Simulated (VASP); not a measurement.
BH3, 16 atoms in the cell. It takes space group P2_1/c (No. 14, monoclinic). The conventional cell has a = 4.404 Å, b = 6.501 Å, c = 6.244 Å, α = 90.00°, β = 117.40°, γ = 90.00°. B (site symmetry 1) is surrounded by 4 H at 1.19 to 1.32 Å. H (site symmetry 1) is surrounded by 1 B at 1.20 Å. H (site symmetry 1) is surrounded by 2 B at 1.32 Å. Around H (site symmetry 1) lie 1 B at 1.19 Å. 

```yaml
Program: VASP 6.6.1
Task: single point
Functional: PBE
Potentials_or_basis: VASP PAW PBE potentials, release 64 (B, H)
Cutoff: 520 eV
k_mesh: 7 × 5 × 5
Occupations: fermi-dirac, width 0.02 eV
Spin: no spin polarisation
Dipole_correction: no
Further_INCAR_settings: LREAL = Auto; ALGO = Fast; EDIFF = 1e-06; NBANDS = 26
```

Potentials or basis: VASP PAW PBE potentials, release 64 (B, H).

Run with:

```bash
$ cat potpaw_PBE.64/B/POTCAR potpaw_PBE.64/H/POTCAR > POTCAR
$ mpirun -np 1 vasp_std > vasp.out
```

Hardware: 1 thread of AMD EPYC 9R45 (Zen 5) (shared host).

**Question.** Estimate the wall time of this run.

**Answer.** Run time: 2.7 min on 1 thread of AMD EPYC 9R45 (Zen 5), with other jobs on the host, peak memory 0.3 GiB. Counts: scf iterations 15, k points 54.
